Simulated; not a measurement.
## NiH: pressure and energy less free atoms against volume per atom

Periodic Kohn-Sham DFT of a crystal at fixed atoms; pressure and stress are positive in compression; the energy is the free energy less that of spherical unpolarised free atoms; site moments are those in the method's own spheres, positive along +z. The results are calculated, by an electronic-structure code.

Cell of the first row (space group Fm-3m, No. 225):
```
NiH
1.0
      0.0000     1.8015     1.8015
      1.8015     0.0000     1.8015
      1.8015     1.8015     0.0000
Ni H
1 1
Direct
  0.00000 0.00000 0.00000
  0.50000 0.50000 0.50000
```

Settings of every row: method all-electron LAPW; functional LDA; relativity scalar; k mesh 15x15x15; filling fermi-dirac; smearing width 0.05 eV; basis error target 0.5 meV/atom; nucleus gaussian.

Atom start moment: 0 on all atoms.

Limits: the cell comes from a prototype or a list of computed structures and needn't be the stable phase.

```csv
row,volume per atom (Å³),pressure (GPa),energy less free atoms (eV/atom)
1,5.846,6.845,-6.0276
2,6.092,-3.393,-6.0299
3,6.216,?,?
4,6.34,-11.665,-6.018
5,6.589,-18.257,-5.9946
```

Question: what pressure and energy less free atoms should row 3 give?

Worked fit of pressure. Take u = (V_r/V)^(2/3) − 1 with V_r = 6.216 Å³ an atom, which is twice the finite (Eulerian) strain; such expansions in the strain, on which the Birch-Murnaghan equation of state is built, carry the rest volume and the bulk modulus. The shown rows have u = 0.04176, 0.01352, -0.01308, -0.03811. Least squares give pressure = −7.7624 + 310.853 × u + 931.83 × u² GPa; a straight line predicts inner rows, each left out in turn, worse (root mean square 0.94 against 0.0085 GPa). The rows lie off it by 0.001, -0.004, 0.004, -0.001. The pressure vanishes at u = 0.0233, or V = 6.005 Å³ an atom, and there the bulk modulus at fixed shape and fractions is B = −V dP/dV = (2/3)(1 + u) dP/du = 242 GPa. The withheld row has u = 0, so the fit gives −7.7624 + 310.853 × (0) + 931.83 × (0)² = -7.762 GPa.

The calculation gave -7.763 GPa. The fit lies 0.001 GPa (0.004 % of the column's range) above it, one unit of the last digit.

Worked fit of energy less free atoms. Take u = (V_r/V)^(2/3) − 1 with V_r = 6.216 Å³ an atom, which is twice the finite (Eulerian) strain; such expansions in the strain, on which the Birch-Murnaghan equation of state is built, carry the rest volume and the bulk modulus. The shown rows have u = 0.04176, 0.01352, -0.01308, -0.03811. Least squares give energy less free atoms = −6.02554 − 0.4484 × u + 9.55 × u² eV/atom; a straight line predicts inner rows, each left out in turn, worse (root mean square 0.0097 against 9.5e-05 eV/atom). All shown rows lie on it to the printed digit. Its lowest point lies at u = 0.0235, or V = 6.003 Å³ an atom, and the curvature there gives the bulk modulus at fixed shape and fractions, B = (4/9)(1 + u)² E″(u)/V = 237 GPa. The withheld row has u = 0, so the fit gives −6.02554 − 0.4484 × (0) + 9.55 × (0)² = -6.0255 eV/atom.

The calculation gave -6.0256 eV/atom. The fit lies 0.0001 eV/atom (0.28 % of the column's range) above it, one unit of the last digit.

Time and hardware: 5 timed runs behind this (inputs of 2 atoms) needed 17 to 23 s of wall time each (median 17 s), on one thread (processor not recorded). The program was a development build.
